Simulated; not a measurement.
# Epitaxial strain in ScAl$_{3}$: moduli and critical thickness

Level of theory: DFT PBEsol, scalar-relativistic, plane waves, PAW. Settings: 420 eV cutoff, 14×14×14 k-mesh, Gaussian smearing of 0.10 eV, no spin polarisation.

The relaxed crystal:

```xyz
4
Lattice="4.0713 0.0000 0.0000 0.0000 4.0713 0.0000 0.0000 0.0000 4.0713" Properties=species:S:1:pos:R:3 pbc="T T T"
Sc    0.0000    0.0000    0.0000
Al    2.0356    0.0000    2.0356
Al    0.0000    2.0356    2.0356
Al    2.0356    2.0356    0.0000
```

The a-b plane is strained alike in both directions, as on a substrate, while c and the atoms relax within the symmetry that the strain leaves. Stress is positive in compression; energies are free energies at the smearing used, per atom. In a metal the modulus and the response of c depend on the k mesh and the smearing, and in simple metals such as Al they can be off by tens of per cent.

```csv
strain (%),c (Å),σ in plane (GPa),ΔE (meV/atom)
-6.0,4.1821,17.17,97.21
-4.0,4.1429,10.48,41.02
-2.0,4.1070,4.79,9.76
+0.0,4.0713,0.03,0.00
+2.0,4.0362,-3.88,8.49
+4.0,3.9961,-6.93,31.90
+6.0,3.9510,-9.26,67.11
```

Question: Get the biaxial modulus twice, from the stresses and from the energies of the innermost pair.

Answer: From stress: M = −Δσ/Δε = (4.79 − (-3.88)) / 0.040 = 217 GPa. Two in-plane directions each store σε/2, so the energy density is Mε²: M = (mean ΔE)/(V ε²) = 9.12 meV / (16.871 Å³ × 0.020²) × 0.16022 GPa Å³/meV = 217 GPa. The two agree.

Question: How well does Mε², with M from the stresses, predict the outermost points?

Answer: 82.2 meV predicted against 97.2 computed at -6.0 %; 82.2 meV predicted against 67.1 computed at +6.0 %. Compression costs more than stretching, the usual sign of bonds that stiffen as they shorten.

Question: How does c respond, and up to what thickness can a film with 1 % or 2 % misfit stay coherent on a thick substrate?

Answer: c answers with ε_c = −0.43 ε. In an isotropic solid that ratio is 2ν/(1 − ν), so ν = r/(2 + r) = 0.18. A film of thickness h stores Mε²h per area, 21.7 mJ/m² per nm at 1 %. The Matthews–Blakeslee balance for pure edge misfit dislocations, h = b/(8πf(1 + ν)) × (ln(h/b) + 1), with b taken as the in-plane vector a = 4.07 Å, solved by iteration, gives 4.8 nm at f = 1 % and 1.6 nm at 2 %. This is an isotropic estimate in which the moduli cancel; the real Burgers vector, glide system, anisotropy and slow kinetics can shift it by a factor of a few, mostly upward.

The small out-of-plane response means that ScAl₃ does not hold its volume under biaxial strain: the cell shrinks when the plane is compressed and swells when it is stretched. This fits the low Poisson ratio known for this compound, which is well below that of elemental Al. The probable reason is directional bonding between Sc d and Al p states, which resists changes in bond angle more than the nearly free-electron bonding of Al does.

The in-plane stiffness falls steadily from the compressed to the stretched end, as expected when short-range repulsion grows faster than the attraction weakens. A single harmonic modulus therefore suits small misfits, but it understates the energy stored under strong compression and overstates it under strong tension. The tensile stress is still rising at +6.0 %, so the ideal strength along this path is not reached within the range. Whether the strongly strained cells would resist shear or phonon distortions that break the imposed symmetry remains untested.

Wall times with 4 atoms in the input, where recorded: PBEsol single point, 4.9 s; PBEsol cell relaxation (6 runs), 50 to 64 s each. They ran on one thread of Arm Neoverse V2. Launch command: `dft run input.yaml --threads 1 --pin off --max-ram 2560MiB --backend cpu --events-out ev --progress --plain --runs-dir out`. The times give a sense of scale, and aren't a controlled comparison. The hosts were shared, and the program was a development build.
